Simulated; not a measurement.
# AlAs (Fm-3m): equation of state

How stiff is AlAs in PBE, and what volume does it want? The cell is scaled to several volumes.

All numbers are computed with an electronic-structure code; they aren't measurements. Logs are shortened: lines on timing, memory, paths and dates and some standing lists are left out, and cuts for length are marked.

## 1. Starting point

It takes space group Fm-3m (No. 225, cubic). The conventional cell has a = 5.297 Å, b = 5.297 Å, c = 5.297 Å, α = 90.00°, β = 90.00°, γ = 90.00°. Around As (site symmetry m-3m) lie 6 Al at 2.65 Å. Around Al (site symmetry m-3m) lie 6 As at 2.65 Å.

Measurements of this composition are mostly on another form, of space group No. 216.

## 2. Equation of state, PBE

Potentials or basis: all-electron LAPW, scalar-relativistic.

No new run: the results of the series are fitted here.

What came out:

- Equilibrium volume: 18.61 Å³/atom
- Bulk modulus: 81 GPa
- Pressure derivative of the bulk modulus: 4.7

Energy against volume, from the lowest point:
```csv
volume (Å³/atom),energy (meV/atom)
17.462,20.14
17.834,8.85
18.206,2.30
18.577,0.00
18.949,1.48
19.320,6.35
19.692,14.23
```

Cost: the PBE equation of state behind this (2 atoms in its input) took 46 s of wall time on one thread of Intel Xeon Platinum 8488C (Sapphire Rapids). The host was shared, so the time is rough. The program was a development build.
